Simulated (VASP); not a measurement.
CrTe under changes of volume

One of the cells (23.873 Å³/atom); the others are scaled copies at fixed shape and fractional positions:

```
Te Cr
1.0
     0.00000    2.87941    2.87941
     2.87941    0.00000    2.87941
     2.87941    2.87941    0.00000
Te Cr
1 1
Direct
  0.50000 0.50000 0.50000
  0.00000 0.00000 0.00000
```

The cell comes from a database or a generator and needn't be the stable form of this composition.

- Program: VASP 6.6.1
- Functional: PBE
- Potentials or basis: VASP PAW PBE potentials, release 64 (Te, Cr_pv)
- Cutoff: 520 eV
- k mesh: 8 × 8 × 8
- Occupations: fermi-dirac, width 0.05 eV
- Spin: collinear spin, ferromagnetic start
- Starting moments: [0.0, 3.0] μB

```csv
volume (Å³/atom),energy over the lowest point (meV/atom),pressure (GPa),moment (μB per cell)
22.001,16.66,4.2,3.95
22.469,6.36,2.7,3.96
22.937,0.59,1.3,3.98
23.873,0.00,-1.1,4.00
24.341,4.59,-2.1,4.00
24.809,?,?,?
```

Problem. What does the run at 24.809 Å³/atom give?

Solution. Energy over the lowest point 12.14 meV/atom; pressure -3.1 GPa; moment 4.00 μB per cell.

Worked out: A Birch-Murnaghan fit of order 3 (a polynomial in V^(-2/3)) to the other rows has its minimum at 23.43 Å³/atom with B0 = V·E''(V) = 59 GPa and B' = 4.8. It gives 11.87 meV/atom at 24.809 Å³/atom, against the run's 12.14, and -dE/dV = -2.9 GPa, against -3.1. A straight line through the other rows of the moment, of slope 0.0229 μB per Å³/atom, extrapolates to 4.02 μB, against the run's 4.00.

Energies are extrapolated to zero smearing.

Caveats: a cell with one magnetic atom can't hold antiferromagnetic order, which such compounds often take.

Run times: 6 timed runs behind this (PBE equation of state; inputs of 2 atoms) took 36 to 39 s of wall time each (median 38 s), on one MPI rank of AMD EPYC 9R14 (Zen 4). Launch command: `mpirun -np 1 vasp_std > vasp.out`. The hosts were shared with other jobs.
